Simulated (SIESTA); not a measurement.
Crystal: SnS.

```xyz
8
Lattice="11.2000 0.0000 0.0000 0.0000 3.9870 0.0000 0.0000 0.0000 4.3340" Properties=species:S:1:pos:R:3 pbc="T T T"
Sn    9.8627    2.9903    3.8148
Sn    6.9373    0.9968    1.6478
Sn    4.2627    2.9903    2.6862
Sn    1.3373    0.9968    0.5192
S     1.6710    2.9903    2.2567
S     3.9290    0.9968    0.0897
S     7.2710    2.9903    4.2443
S     9.5290    0.9968    2.0773
```

Base run:

```yaml
Program: SIESTA 5.4.2
Functional: vdW-DF-cx
Potentials_or_basis: PseudoDojo 0.4 standard (PBE files)
Basis: DZP (energy shift 0.003 Ry; two zetas on semicore shells)
Grid_cutoff: 500 Ry
Energy_shift: 0.003 Ry
k_mesh: 3 × 7 × 6
Occupations: fermi-dirac, width 0.05 eV
Spin: no spin polarisation
```

Its results: band gap on the k mesh 0.95 eV, indirect (least direct gap 1.00 eV); pressure 1.5 GPa; largest force 0.415 eV/Å.

Problem. After a change of settings the same cell gave: band gap on the k mesh 0.95 eV, indirect (least direct gap 0.99 eV); pressure 3.5 GPa; largest force 0.401 eV/Å. Which change was it?
A. functional from vdW-DF-cx to PBE
B. functional from vdW-DF-cx to RPBE
C. functional from vdW-DF-cx to AM05; potentials or basis from PseudoDojo 0.4 standard (PBE files) to PseudoDojo 0.4 standard (PBEsol files)

Solution. A.

Caveats: spin-orbit coupling is left out, which moves the levels of the heavy elements; the mesh misses the band edges, which the band path finds closer together; the basis of atomic orbitals isn't converged, which shifts pressures, moduli and gaps; the potentials were made for another functional, which shifts forces and pressure (some runs).

Wall time of the runs with 8 atoms in the input: RPBE band structure, 75 s; AM05 band structure, 84 s; PBE band structure, 1.7 min; vdW-DF-cx band structure, 2.4 min. They ran on one thread of AMD EPYC 9R14 (Zen 4) or AMD EPYC 9R45 (Zen 5). Launch command of the longest: `siesta < SnS.fdf > SnS.out 2>&1`. The times give a sense of scale, and aren't a controlled comparison. The hosts were shared, so the times are rough.
